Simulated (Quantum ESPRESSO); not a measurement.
NaFeO2, 4 atoms in the cell. The structure is trigonal, space group R-3m (No. 166). The conventional cell has a = 3.018 Å, b = 3.018 Å, c = 16.011 Å, α = 90.00°, β = 90.00°, γ = 120.00°. Fe (site symmetry -3m) has 6 O at 2.06 Å as nearest neighbours. Na (site symmetry -3m) is surrounded by 6 O at 2.35 Å. Around O (site symmetry 3m) lie 3 Fe at 2.06 Å and 3 Na at 2.35 Å. The cell is a database's computed one.

| Quantity | Value |
| --- | --- |
| Program | Quantum ESPRESSO 7.5 |
| Task | phonons |
| Functional | PBEsol |
| Potentials or basis | GBRV 1.5 PBEsol |
| Cutoff | 612 eV |
| Density cutoff | 4898 eV |
| k mesh | 4 × 4 × 4, shifted |
| Occupations | fermi-dirac, width 0.05 eV |
| Spin | collinear spin, ferromagnetic start |
| Starting moments | [3.0, 0.0, 0.0, 0.0] μB |
| Mixing beta | 0.3 |
| Most SCF iterations | 120 |
| SCF threshold | 8e-10 Ry |

Potentials or basis: GBRV 1.5 PBEsol.

Run with:

```bash
$ OMP_NUM_THREADS=1 pw.x -in pw.in > pw.out
$ OMP_NUM_THREADS=1 pw.x -in relax.in > relax.out
$ OMP_NUM_THREADS=1 pw.x -in scf2.in > scf2.out
$ OMP_NUM_THREADS=1 ph.x -in ph.in > ph.out
$ OMP_NUM_THREADS=1 dynmat.x -in dynmat.in > dynmat.out
```

Hardware: 1 thread of Intel(R) Xeon(R) Platinum 8488C (Sapphire Rapids), with other jobs on the host.

**Question.** How long does it take, and how much memory?

**Answer.** Wall time 26 min on 1 thread of Intel(R) Xeon(R) Platinum 8488C (Sapphire Rapids), on a shared host, peak memory 0.42 GiB. Counts: scf iterations 129, k pools 1, bands 30, ion steps 7, k points 10, g dense 32707.
